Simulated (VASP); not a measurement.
# BaO2 (I4/mmm) in VASP: settings compared

Aim: see how the results for BaO2 move with the level of theory and the settings. Levels: vdW-DF, optB88-vdW, vdW-DF-cx, rev-vdW-DF2, BEEF-vdW. Tasks: relaxation of cell and atoms.

All numbers are computed with VASP 6.6.1; they aren't measurements. Logs are shortened: lines on timing, memory, paths and dates and some standing lists are left out, and cuts for length are marked.

**1. The structure**

It takes space group I4/mmm (No. 139, tetragonal). Conventional cell: a = 3.802 Å, b = 3.802 Å, c = 6.779 Å, α = 90.00°, β = 90.00°, γ = 90.00°. Ba (site symmetry 4/mmm) is surrounded by 10 O at 2.65 to 2.79 Å. O (site symmetry 4mm) is surrounded by 1 O at 1.48 Å.

**2. Relaxation of cell and atoms, vdW-DF**

Input file INCAR:

```
AGGAC    = 0.0          
ALGO     = Normal         # electronic algorithm
EDIFF    = 1E-6           # SCF threshold, eV
EDIFFG   = -0.01          # ionic threshold
ENCUT    = 600            # plane-wave cutoff, eV
GGA      = RE             # functional
IBRION   = 2              # ionic algorithm
ISIF     = 3              # what is computed and relaxed
ISMEAR   = -1             # smearing method
LASPH    = T              # aspherical terms in the spheres
LCHARG   = F              # write CHGCAR
LREAL    = F              # projectors in reciprocal space
LUSE_VDW = T            
LWAVE    = F              # write WAVECAR
NELM     = 80             # most SCF steps
NSW      = 60             # ionic steps
PREC     = Accurate       # precision mode
SIGMA    = 0.05           # smearing width, eV
```

Input file KPOINTS:

```
k-points
0
Gamma
  10 10 10
```

Input file POSCAR:

```
BaO2
1.0
   -1.9008000000      1.9008000000      3.3893000000
    1.9008000000     -1.9008000000      3.3893000000
    1.9008000000      1.9008000000     -3.3893000000
Ba O
1 2
Direct
    0.0000000000      0.0000000000      0.0000000000
    0.6093000000      0.6093000000      0.0000000000
    0.3907000000      0.3907000000      0.0000000000
```

Potentials or basis: VASP PAW PBE potentials, release 64 (Ba_sv, O).

Launch:

```console
$ cat potpaw_PBE.64/Ba_sv/POTCAR potpaw_PBE.64/O/POTCAR > POTCAR
$ mpirun -np 1 vasp_std > vasp.out
```

OUTCAR:

```text
EDIFF = 1E-6
   EDIFFG = -0.01
   ENCUT = 600
   GGA = RE
   IBRION = 2
   ISIF = 3
   ISMEAR = -1
   LASPH = T
   LREAL = F
   NELM = 80
   NSW = 60
   PREC = Accurate

 ion  position               nearest neighbor table
   1  0.000  0.000  0.000-   2 2.65   3 2.65   2 2.79   2 2.79   2 2.79   3 2.79   3 2.79   3 2.79
                             2 2.79   3 2.79
   2  0.609  0.609  0.000-   3 1.48   1 2.65   1 2.79   1 2.79   1 2.79   1 2.79
   3  0.391  0.391  0.000-   2 1.48   1 2.65   1 2.79   1 2.79   1 2.79   1 2.79

  LATTYP: Found a body centered tetragonal cell.
 ALAT       =     3.8016000000
 C/A-ratio  =     1.7830913300

  Lattice vectors:

 A1 = (  -1.9008000000,   1.9008000000,   3.3893000000)
 A2 = (   1.9008000000,  -1.9008000000,   3.3893000000)
 A3 = (   1.9008000000,   1.9008000000,  -3.3893000000)

Analysis of symmetry for initial positions (statically):
=====================================================================
 Subroutine PRICEL returns:
 Original cell was already a primitive cell.

 Routine SETGRP: Setting up the symmetry group for a
 body centered tetragonal supercell.

 Subroutine GETGRP returns: Found 16 space group operations
 (whereof 16 operations were pure point group operations)
 out of a pool of 16 trial point group operations.

The static configuration has the point symmetry D_4h.

Analysis of symmetry for dynamics (positions and initial velocities):
=====================================================================
 Subroutine PRICEL returns:
 Original cell was already a primitive cell.

 Routine SETGRP: Setting up the symmetry group for a
 body centered tetragonal supercell.

 Subroutine GETGRP returns: Found 16 space group operations
 (whereof 16 operations were pure point group operations)
 out of a pool of 16 trial point group operations.

The dynamic configuration has the point symmetry D_4h.

 Subroutine INISYM returns: Found 16 space group operations
 (whereof 16 operations are pure point group operations),
 and found     1 'primitive' translations

----------------------------------------------------------------------------------------

                                     Primitive cell

  volume of cell :      48.9827

  direct lattice vectors                    reciprocal lattice vectors
    -1.900800000  1.900800000  3.389300000     0.000000000  0.263047138  0.147523087
     1.900800000 -1.900800000  3.389300000     0.263047138  0.000000000  0.147523087
     1.900800000  1.900800000 -3.389300000     0.263047138  0.263047138  0.000000000

  length of vectors
     4.325902885  4.325902885  4.325902885     0.301590547  0.301590547  0.372004830

  position of ions in fractional coordinates (direct lattice)
     0.000000000  0.000000000  0.000000000
     0.609300000  0.609300000  0.000000000
     0.390700000  0.390700000  0.000000000

  ion indices of the primitive-cell ions
   primitive index   ion index
                 1           1
                 2           2
                 3           3

----------------------------------------------------------------------------------------

 KPOINTS: k-points

Automatic generation of k-mesh.
 Grid dimensions read from file:
 generate k-points for:   10   10   10

 Generating k-lattice:

  Cartesian coordinates                     Fractional coordinates (reciprocal lattice)
     0.000000000  0.026304714  0.014752309     0.100000000  0.000000000 -0.000000000
     0.026304714  0.000000000  0.014752309     0.000000000  0.100000000 -0.000000000
     0.026304714  0.026304714  0.000000000     0.000000000  0.000000000  0.100000000

  Length of vectors
     0.030159055  0.030159055  0.037200483

  Shift w.r.t. Gamma in fractional coordinates (k-lattice)
     0.000000000  0.000000000  0.000000000

 Subroutine IBZKPT returns following result:
 ===========================================

 Found    102 irreducible k-points:

 Following reciprocal coordinates:
            Coordinates               Weight
  0.000000  0.000000  0.000000      1.000000
  0.100000  0.000000  0.000000      8.000000
  0.200000  0.000000  0.000000      8.000000
  0.300000  0.000000 -0.000000      8.000000
  0.400000 -0.000000  0.000000      8.000000
  0.500000  0.000000  0.000000      4.000000
[... 16 lines left out ...]
  0.300000  0.300000 -0.000000      8.000000
  0.400000  0.300000 -0.000000     16.000000
 [... further k-points ...]
   k-points           NKPTS =    102   k-points in BZ     NKDIM =    102   number of bands    NBANDS=     15
   number of dos      NEDOS =    301   number of ions     NIONS =      3
   total plane-waves  NPLWV =  46656
   dimension x,y,z NGX =    36 NGY =   36 NGZ =   36
   dimension x,y,z NGXF=    72 NGYF=   72 NGZF=   72
   ions per type =               1   2
   NGX,Y,Z   is equivalent  to a cutoff of  13.83, 13.83, 13.83 a.u.
   NGXF,Y,Z  is equivalent  to a cutoff of  27.67, 27.67, 27.67 a.u.
 SYSTEM =  unknown system
   PREC   = accura    normal or accurate (medium, high low for compatibility)
   ISTART =      0    job   : 0-new  1-cont  2-samecut
   ICHARG =      2    charge: 1-file 2-atom 10-const
   ISPIN  =      1    spin polarized calculation?
   LNONCOLLINEAR =      F non collinear calculations
   LSORBIT =      F    spin-orbit coupling
   LASPH  =      T    aspherical Exc in radial PAW
   ENCUT  =  600.0 eV  44.10 Ry    6.64 a.u.   8.64  8.64  8.64*2*pi/ulx,y,z
   NELM   =     80;   NELMIN=  2; NELMDL= -5     # of ELM steps
   EDIFF  = 0.1E-05   stopping-criterion for ELM
   LREAL  =      F    real-space projection
   EDIFFG = -.1E-01   stopping-criterion for IOM
   NSW    =     60    number of steps for IOM
   IBRION =      2    ionic relax: 0-MD 1-quasi-New 2-CG
   NFREE  =      1    steps in history (QN), initial steepest desc. (CG)
   ISIF   =      3    stress and relaxation
   ISYM   =      2    0-nonsym 1-usesym 2-fastsym
   POTIM  = 0.5000    time-step for ionic-motion
   TEBEG  =    0.0;   TEEND  =   0.0 temperature during run
   PSTRESS=    0.0 pullay stress
   NELECT =      22.0000    total number of electrons
   NUPDOWN=      -1.0000    fix difference up-down
   EMIN   =  10.00;   EMAX   =-10.00  energy-range for DOS
   EFERMI =   0.00;   METHOD = LEGACY
   ISMEAR =    -1;   SIGMA  =   0.05  broadening in eV -4-tet -1-fermi 0-gaus
   EFERMI_NEDOS =   21; number of points for ismear=-14 and -15
   IALGO  =     38    algorithm
   IMIX   =      4    mixing-type and parameters
     AMIX     =   0.40;   BMIX     =  1.00
     AMIX_MAG =   1.60;   BMIX_MAG =  1.00
  volume/ion in A,a.u.               =      16.33       110.18
  Fermi-wavevector in a.u.,A,eV,Ry     =   1.253723  2.369192 21.385913  1.571820
  Thomas-Fermi vector in A             =   2.387562
   LORBIT       =      0    0 simple, 1 ext, 2 COOP (PROOUT), +10 PAW based schemes
   GGA     = RE    functional components
   LHFCALC =     F    Hartree Fock is set to
   AEXX    =    0.0000 exact exchange contribution
   IVDW_NL    =     1    kernel type
   BPARAM     = 6.3000
   IVDW    =     0    specifies the selected vdW correction
   LEPSILON=     F    determine dielectric tensor
   LRPA    =     F    only Hartree local field effects (RPA)
 conjugate gradient relaxation of ions
 non-spin polarized calculation
  energy-cutoff  :      600.00
  volume of cell :       48.98
 maximum number of plane-waves:      1661
   NGX = 17   NGY = 17   NGZ = 17

--------------------------------------- Ionic step        1  -------------------------------------------

 number of electron      21.9999998 magnetization

 Free energy of the ion-electron system (eV)
  ---------------------------------------------------
  ext. energy  EPLUGINS =         0.00000000
  ---------------------------------------------------
  free energy    TOTEN  =       -11.21154521 eV

  energy without entropy =      -11.21154521  energy(sigma->0) =      -11.21154521

------------------------ aborting loop because EDIFF is reached ----------------------------------------

  FORCE on cell =-STRESS in cart. coord.  units (eV):
  Direction    XX          YY          ZZ          XY          YZ          ZX
  --------------------------------------------------------------------------------------
  -------------------------------------------------------------------------------------
  Total        2.2649782      2.2649782      3.9042804      0.0000000      0.0000000      0.0000000
  in kB       74.0852513     74.0852513    127.7052459      0.0000000      0.0000000      0.0000000
  external PRESSURE =      91.9585829 kB  Pullay stress =       0.0000000 kB
[... 100 lines left out ...]
  energy  without entropy=      -11.3221038991  energy(sigma->0) =      -11.32210390

Total vdW correction in eV:      3.9380159

[... ionic steps 4 to 8 ...]

--------------------------------------- Ionic step        9  -------------------------------------------

 number of electron      22.0000001 magnetization

------------------------ aborting loop because EDIFF is reached ----------------------------------------
[... 73 lines left out ...]
--------------------------------------- Ionic step       11  -------------------------------------------

 number of electron      22.0000001 magnetization

 Free energy of the ion-electron system (eV)
  ---------------------------------------------------
  ext. energy  EPLUGINS =         0.00000000
  ---------------------------------------------------
  free energy    TOTEN  =       -11.35417737 eV

  energy without entropy =      -11.35417737  energy(sigma->0) =      -11.35417737

 E-fermi :   2.8932     XC(G=0):  -9.3193

 val. band max:        1.8071918124   @ k =   0.5000   0.5000   0.5000
 cond. band min:       4.4388027493   @ k =   0.5000   0.5000   0.5000
 fundamental gap:      2.6316109369
 Fermi energy:         2.8932361520

 k-point     1 :       0.0000    0.0000    0.0000
  band No.  band energies     occupation
      1     -24.6258      2.00000
      2     -18.0051      2.00000
      3     -12.5265      2.00000
      4      -9.5083      2.00000
      5      -9.4249      2.00000
      6      -9.4249      2.00000
      7      -3.7464      2.00000
      8      -1.2230      2.00000
      9      -1.2230      2.00000
     10       0.8941      2.00000
     11       0.8941      2.00000
     12       5.3594      0.00000
     13       6.2778      0.00000
     14       6.4891      0.00000
[... 401 lines left out ...]
      2     -18.1713      2.00000
      3     -12.7652      2.00000
      4     -10.1152      2.00000
      5      -9.7842      2.00000
      6      -9.5241      2.00000
      7      -2.8855      2.00000
      8      -1.7152      2.00000
      9      -1.3233      2.00000
     10       0.8152      2.00000
     11       1.3780      2.00000
     12       5.1713      0.00000
     13       7.5910      0.00000
     14       8.4095      0.00000
     15       8.9614      0.00000

 [... further k-points ...]
[... 5 lines left out ...]
  --------------------------------------------------------------------------------------
  -------------------------------------------------------------------------------------
  Total       -0.0075839     -0.0075839     -0.0004308      0.0000000      0.0000000      0.0000000
  in kB       -0.2236177     -0.2236177     -0.0127027      0.0000000      0.0000000      0.0000000
  external PRESSURE =      -0.1533127 kB  Pullay stress =       0.0000000 kB
[... 22 lines left out ...]
  energy  without entropy=      -11.3541773715  energy(sigma->0) =      -11.35417737

Total vdW correction in eV:      4.0005968

 reached required accuracy - stopping structural energy minimisation
```

Run time: 9.4 min. Hardware: 1 thread of Intel Xeon 6975P-C (Granite Rapids), shared host; peak memory 0.53 GiB.

Results:

```
Free energy                            : -11.3542 eV
Relaxed volume                         : 18.11 Å³/atom
Relaxed cell                           : a = 4.506 Å, b = 4.506 Å, c = 4.506 Å, α = 128.61°, β = 128.61°, γ = 75.64°
Space group after relaxing (to 0.05 Å) : I4/mmm (No. 139)
Energy gained by relaxing              : 47.5 meV/atom
Ionic steps                            : 11
Pressure after relaxing                : 0.0 GPa
Band gap on the k mesh                 : 2.63 eV, direct
```

Forces in eV/Å, atoms in the order of the input:
```
Ba   0.000  0.000  0.000
O    0.000  0.000 -0.002
O    0.000  0.000  0.002
```

Step by step:
```
step  energy change (eV)  largest force (eV/Å)  pressure (GPa)  volume (Å³)
   1              0.0000                0.9074            9.20        48.98
   2             -0.0129                1.7782           -3.65        55.92
   3             -0.1106                0.7637            1.69        52.29
   4             -0.1397                0.0195           -0.42        54.62
   5             -0.1403                0.0823           -0.20        54.33
   6             -0.1417                0.0041            0.08        54.20
   7             -0.1420                0.0776            0.32        54.08
   8             -0.1425                0.0384            0.10        54.19
   9             -0.1425                0.0226            0.14        54.17
  10             -0.1426                0.0113            0.06        54.26
  11             -0.1426                0.0020           -0.02        54.34
```

Final structure:
```yaml
crystal:
  lattice:
    - [-1.95366, 1.95366, 3.55909]
    - [1.95366, -1.95366, 3.55909]
    - [1.95366, 1.95366, -3.55909]
  atoms:
    - { symbol: Ba, position: [0.00000, 0.00000, 0.00000] }
    - { symbol: O, position: [0.60818, 0.60818, 0.00000] }
    - { symbol: O, position: [0.39182, 0.39182, 0.00000] }
```

Levels at points of the mesh, in eV from the valence-band top:
| k point | band 8 | band 9 | band 10 | band 11 | band 12 | band 13 | band 14 | band 15 |
| --- | --- | --- | --- | --- | --- | --- | --- | --- |
| (0.00, 0.00, 0.00) | -3.03 | -3.03 | -0.91 | -0.91 | 3.55 | 4.47 | 4.68 | 6.78 |
| (0.50, 0.00, 0.00) | -4.11 | -3.92 | -0.38 | -0.24 | 2.85 | 5.00 | 5.87 | 6.95 |
| (0.50, 0.50, 0.00) | -2.99 | -2.81 | -1.84 | -0.23 | 4.20 | 6.10 | 6.43 | 7.50 |
| (0.50, 0.50, 0.50) | -3.11 | -3.11 | 0.00 | 0.00 | 2.63 | 3.68 | 5.77 | 7.78 |

Caveat: the PAW data sets were made with another functional, which shifts forces and pressure a little; spin-orbit coupling is left out, which moves the levels of the heavy elements; the volume moved by +11 % from the deposited cell, more than functionals usually miss. A k mesh can miss the band edges.

(Continued in part 2 of 3.)
